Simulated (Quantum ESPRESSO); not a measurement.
The system is SnSb (Stistaite).

```
CELL_PARAMETERS angstrom
2.15341 1.24327 3.57375
-2.15341 1.24327 3.57375
0.00000 -2.48655 3.57375
ATOMIC_POSITIONS crystal
Sb 0.50000 0.50000 0.50000
Sn 0.00000 0.00000 0.00000
```

Base run:

```yaml
Program: Quantum ESPRESSO 7.5
Functional: LDA
Potentials_or_basis: PseudoDojo 0.4.1 SR LDA standard
Cutoff: 1143 eV
Density_cutoff: 4572 eV
k_mesh: 8 × 8 × 8
Occupations: fermi-dirac, width 0.05 eV
Spin: no spin polarisation
```

Its results: band gap on the k mesh none (metal or under the smearing width); pressure -2.3 GPa.

Task: The run is repeated on the same cell with these changes: functional from LDA to PBE; potentials or basis from PseudoDojo 0.4.1 SR LDA standard to PseudoDojo 0.4.1 SR PBE standard; cutoff from 1143 eV to 1088 eV; density cutoff from 4572 eV to 4354 eV. What comes out?

Result: Band gap on the k mesh none (metal or under the smearing width); pressure 1.8 GPa.

Caveats: spin-orbit coupling is left out, which moves the levels of the heavy elements.

Wall-clock times with 2 atoms in the input: LDA band structure, 2.8 min; PBE band structure, 3.2 min. They ran on one thread of Arm Neoverse V1. Each time covers all that its run computed. The hosts were shared, so the times are rough.
